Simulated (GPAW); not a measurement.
Runs of GPAW 26.7.0 on Fe. The structure is cubic, space group Im-3m (No. 229). The conventional cell has a = 2.886 Å, b = 2.886 Å, c = 2.886 Å, α = 90.00°, β = 90.00°, γ = 90.00°. Around Fe (site symmetry m-3m) lie 8 Fe at 2.50 Å. 

```csv
task,level,U,cell,band path,band points,optimizer,fmax,max steps,gap on the mesh (eV),pressure (GPa),moment (μB),relaxed volume (Å³/atom)
band structure,PBEsol,-,as given,"GHNGPH,PN",60,-,-,-,-,(a),2.26,-
relaxation of cell and atoms,PBEsol+D3,-,relaxed,-,-,BFGS,0.02 eV/Å,60,none,-0.3,(c),(b)
band structure,PBEsol+U,Fe d U = 3 eV,as given,"GHNGPH,PN",60,-,-,-,-,6.4,2.92,-
band structure,PBEsol+U,Fe d U = 6 eV,as given,"GHNGPH,PN",60,-,-,-,-,18.9,3.10,-
relaxation of cell and atoms,PBEsol,-,relaxed,-,-,BFGS,0.02 eV/Å,60,none,-0.2,2.07,10.95
```

Alike in all rows: potentials or basis PAW data sets generated in the run's folder for this functional, pw; spin collinear, ferromagnetic start; k mesh 13 × 13 × 13; cutoff (eV) 600; smearing fermi-dirac 0.05 eV.

Q: Fill in the values left out.

A: (a) -16.0; (b) 10.71; (c) 2.04.

Caveats: each step starts from the last one's moments, so a moment once lost doesn't come back (some runs); the real-space grid changes only in steps as the cell moves (some runs); the U is typed as a test and isn't derived for this compound (some runs); pairwise dispersion overbinds metals, which lowers pressure and volume (some runs).

A gap of «none» marks a metal or a gap under the smearing width.

Wall-clock times: PBEsol+D3 cell relaxation, 62 s; PBEsol cell relaxation, 62 s; PBEsol+U band structure (2 runs), 68 to 73 s each; PBEsol band structure, 81 s. They ran on one thread of Arm Neoverse V2 or Intel Xeon at 2.5 GHz (Skylake/Cascade Lake). Each time covers all that its run computed. The hosts were shared with other jobs, which can slow a run.
